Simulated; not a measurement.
**YHSe: response to biaxial strain in the a-b plane**

One table from this session's results is given with a row withheld; the runs are named, their logs left out.

Program: an electronic-structure code. Level of theory: DFT PBE, scalar-relativistic, plane waves, PAW. These are calculated values, not measurements.

## The starting structure

The structure is hexagonal, space group P-6m2 (No. 187). Conventional cell: a = 3.844 Å, b = 3.844 Å, c = 3.917 Å, α = 90.00°, β = 90.00°, γ = 120.00°. Y (site symmetry -6m2) is surrounded by 3 H at 2.22 Å and 6 Se at 2.96 Å. H (site symmetry -6m2) has 3 Y at 2.22 Å as nearest neighbours. Se (site symmetry -6m2) has 6 Y at 2.96 Å and 6 H at 2.96 Å as nearest neighbours.

Structure file:

```
CELL_PARAMETERS angstrom
3.84428 0.00000 0.00000
-1.92214 3.32925 0.00000
0.00000 0.00000 3.91692
ATOMIC_POSITIONS crystal
Y 0.00000 0.00000 0.00000
H 0.33333 0.66667 0.00000
Se 0.66667 0.33333 0.50000
```

It goes back to an entry of the Materials Project, which need not be the stable form.

It is the result of an earlier relaxation at this level (volume 16.71 Å³/atom; gap on the mesh: 1.54 eV).

The unstrained cell comes from an earlier run at this level (3 atoms, E(σ→0) -9337.9878 eV, gap 1.54 eV over the zone).

The first run:

File input.yaml:

```yaml
crystal:
  lattice:
    - [3.8058419959, 0.0, 0.0]
    - [-1.9029209979, 3.2959558512, 0.0]
    - [0.0, 0.0, 3.9404248125]
  atoms:
    - { symbol: "Y", position: [0.0, 0.0, 0.0] }
    - { symbol: H, position: [0.3333333333, 0.6666666667, 0.0] }
    - { symbol: Se, position: [0.6666666667, 0.3333333333, 0.5] }
basis:
  ecutwfc: 420
kpoints:
  mp_grid: { grid: [9, 9, 8] }
hamiltonian:
  xc: pbe
scf:
  occupations: { method: gaussian, width: 0.02 }
output:
  forces: true
  stress: true
  eigenvalues: true
relax:
  adjacent_minimum: "off"
  f_tol: 0.008
  max_steps: 40
  cell: { stress_tol: 0.05, fix: [a, b, gamma] }
```

Among the steps run: At -1.0 %; Band edges over the zone at -1.0 %; At +1.0 %; Seeking the band edges at +1.0 %; The cell strained by -2.0 %; Band edges over the zone at -2.0 %; The cell strained by +2.0 %; Band edges over the zone at +2.0 %; Strain -3.0 %; Seeking the band edges at -3.0 %; At +3.0 %; The gap over the whole zone at +3.0 %.

One of the session's tables, all rows but one given; the rest of the session is left out.

Lengths are those of the vectors of the cell that was run; stresses in GPa:

| strain (%) | ΔE (meV/atom) | a (Å) | b (Å) | c (Å) |
| --- | --- | --- | --- | --- |
| -3.0 | 20.3 | 3.729 | 3.729 | 3.964 |
| -2.0 | 8.8 | 3.767 | 3.767 | 3.948 |
| -1.0 | ? | ? | ? | ? |
| +0.0 | 0.0 | 3.844 | 3.844 | 3.917 |
| +1.0 | 2.1 | 3.883 | 3.883 | 3.902 |
| +2.0 | 8.1 | 3.921 | 3.921 | 3.888 |
| +3.0 | 17.8 | 3.960 | 3.960 | 3.875 |

**Question.** Estimate the row for strain (%) = -1.0.

Worked estimate for «ΔE (meV/atom)». A straight line through the neighbours (-2.0, 8.8) and (0.0, 0.0) gives 8.8 + (0.0 − 8.8) × (-1.0 + 2.0) / (0.0 + 2.0) = 4.4; a parabola fitted to 4 rows on both sides gives 2.1.

The run gave: ΔE (meV/atom): 2.2; a (Å): 3.806; b (Å): 3.806; c (Å): 3.932. In «ΔE (meV/atom)» the line misses by +2.2 and the parabola by -0.1.

ΔE is over the unstrained cell. Stress in GPa, positive in compression, on the Cartesian axes of the input.

Cost: 15 timed runs behind this (inputs of 3 atoms) took 6.3 to 25 s of wall time each (median 9.7 s), on 1 to 4 threads of Arm Neoverse V2 (where recorded). For example: PBE single point, 6.3 s on one thread; PBE cell relaxation (7 runs), 7.5 to 25 s each on 1 to 4 threads. Each time covers all that its run computed. Some hosts were shared with other jobs. The program was a development build.
